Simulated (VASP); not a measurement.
# MgO: relaxation on RPA forces

MgO, P1 (no. 1), 2 atoms in the cell. PBE, RPA forces; PAW potentials Mg_GW, O_GW (PBE set).

## Input

INCAR.step1:
```
ALGO = Normal
EDIFF = 1E-8
ENCUT = 500
GGA = PE
ISMEAR = 0
ISYM = 0
LASPH = True
LCHARG = False
LREAL = False
LWAVE = True
PREC = Accurate
SIGMA = 0.05
```

INCAR.step2:
```
ALGO = RPAR
EDIFF = 1E-8
EDIFFG = -0.02
ENCUT = 500
GGA = PE
IBRION = 1
ISIF = 0
ISMEAR = 0
ISYM = 0
LASPH = True
LCHARG = False
LFOCKSTD = True
LREAL = False
LRPAFORCE = True
LWAVE = False
MAXMEM = 3500
NOMEGA = 8
NSW = 8
POTIM = 0.3
PREC = Accurate
PRECFOCK = Normal
SIGMA = 0.05
```

KPOINTS:
```
k-points
0
Gamma
  2 2 2
```

POSCAR:
```
MgO
1.0
    0.0000000000      2.0970013927      2.0970013927
    2.0970013927      0.0000000000      2.0970013927
    2.0970013927      2.0970013927      0.0000000000
Mg O
1 1
Direct
   -0.0111690000     -0.0083340000      0.0019910000
    0.5083620000      0.4891820000      0.5308490000
```

Commands (each step's output is kept before the next begins):
```
cat potpaw_PBE.64/Mg_GW/POTCAR potpaw_PBE.64/O_GW/POTCAR > POTCAR
cp INCAR.step1 INCAR
mpirun -np 4 vasp_std > vasp.out
cp INCAR.step2 INCAR
mpirun -np 4 vasp_std > vasp.out
```

## Result

Largest RPA force by step (eV/Å):

| Step | Force |
|---|---|
| 1 | 0.73 |
| 2 | 0.443 |
| 3 | 0.025 |
| 4 | 0.011 |

VASP 6.6.1 took 632 s on 4 cores (Intel Xeon Platinum 8375C @ 2.90GHz (Ice Lake)), a shared host.
